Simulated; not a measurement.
CuCl: quadrupole couplings from first principles

```
Cu Cl
1.0
     3.91000    0.00000    0.00000
    -1.95500    3.38616    0.00000
     0.00000    0.00000    6.42000
Cu Cl
2 2
Cartesian
  0.0000 2.2574 0.0000
  1.9550 1.1287 3.2100
  0.0000 2.2574 2.4717
  1.9550 1.1287 5.6817
```

Atoms are numbered in the order listed.

The cell comes from COD entry 9008865, which wasn't checked; take it as a given geometry.

All numbers are computed: DFT, PBEsol, all-electron PAW with datasets made for the crystal, scalar-relativistic; DFT, PBEsol, PAW with the program's default frozen-core files, scalar-relativistic.

For the crystal-made all-electron datasets (AE datasets): a Γ-centred 12×12×7 k mesh, Fermi–Dirac smearing of 0.03 eV, cutoff 280 eV (chosen by the program for this cell), no spin polarisation. PAW takes a cutoff of 420 eV at this cell (files made with PBE, cores remade for this functional). The runs share mesh, smearing and spin set-up.

Vzz is the principal value of largest size of the traceless field-gradient tensor, in 10²¹ V/m², and η = (Vxx − Vyy)/Vzz with |Vzz| ≥ |Vyy| ≥ |Vxx|.

| site | site symmetry | Vzz (η), AE datasets | Vzz (η), PAW |
| --- | --- | --- | --- |
| Cu1 | 3m. | 0.91 (η = 0.00) | 0.91 (η = 0.00) |
| Cl3 | 3m. | -1.03 (η = 0.00) | -1.03 (η = 0.00) |

The Cartesian tensor at Cl3 from AE datasets, in 10²¹ V/m²:

```
 0.52  0.00  0.00
 0.00  0.52  0.00
 0.00  0.00 -1.03
```

**Question.** Taking Q(Cu-63) = -0.22 b, what quadrupole coupling constant follows at Cu1 from AE datasets?

**Answer.** Cq = eQVzz/h = 24.180 MHz × -0.22 × (0.91) = -4.84 MHz.

**Question.** Taking Q(Cl-35) = -0.0817 b, what quadrupole coupling constant follows at Cl3 from AE datasets?

**Answer.** Cq = eQVzz/h = 24.180 MHz × -0.0817 × (-1.03) = 2.03 MHz.

Time and hardware: of two timed runs behind this (inputs of 4 atoms), the shorter took 58 s of wall time and the longer 77 s, on one thread of Arm Neoverse V2. Launch command: `dft run input.yaml --threads 1 --pin off --max-ram 6144MiB --backend cpu --events-out ev --progress --plain --runs-dir out`. The hosts were shared, so the times are rough. The program was a development build.
